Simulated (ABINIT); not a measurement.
Here is an ABINIT 10.8.3 (patched build) calculation.

File run.abi:

```
# Pseudopotentials
pp_dirpath "./"
pseudos "79_Au_19_2.4_2.5_pbe_n_v1.0.psp8, 55_Cs_9_2.2_2.5_pbe_n_v1.0.psp8"

# Structure
acell 3*1.0
rprim
     8.0464538387     0.0000000000     0.0000000000
     0.0000000000     8.0464538387     0.0000000000
     0.0000000000     0.0000000000     8.0464538387
ntypat 2
znucl 79 55
natom 2
typat 1 2
xred
     0.0000000000     0.0000000000     0.0000000000
     0.5000000000     0.5000000000     0.5000000000

# Plane-wave basis
ecut 18.0

# k points
kptopt 1
ngkpt 4 4 4
nshiftk 1
shiftk 0.0 0.0 0.0

# Exchange and correlation
ixc -428

# Bands and occupations
nband 16
occopt 1

# SCF cycle
nstep 60
diemac 6.0
toldfe 1.0e-7

# Output
iomode 3
prtwf 0
prtden 0
prteig 0
prtebands 0
enunit 2
```

Potentials or basis: SPMS NC PBE v1.0.

Command:

```bash
$ mpirun --bind-to none -np 8 abinit run.abi > log 2>&1
```

Q: Predict the pressure.

A: 0.7 GPa.

Q: Estimate the band gap on the k mesh.

A: 1.30 eV, indirect (least direct gap 1.93 eV).

Caveat: Libxc's HSE differs a little from that of other programs; the potentials were made for another functional, which shifts forces and pressure; spin-orbit coupling is left out, which moves the levels of the heavy elements. A k mesh can miss the band edges.

Run time: the HSE06 single point behind this (2 atoms in its input) needed 32 min (wall time) on 8 MPI ranks of AMD EPYC (Zen 3). The host was shared with other jobs, which can slow a run.
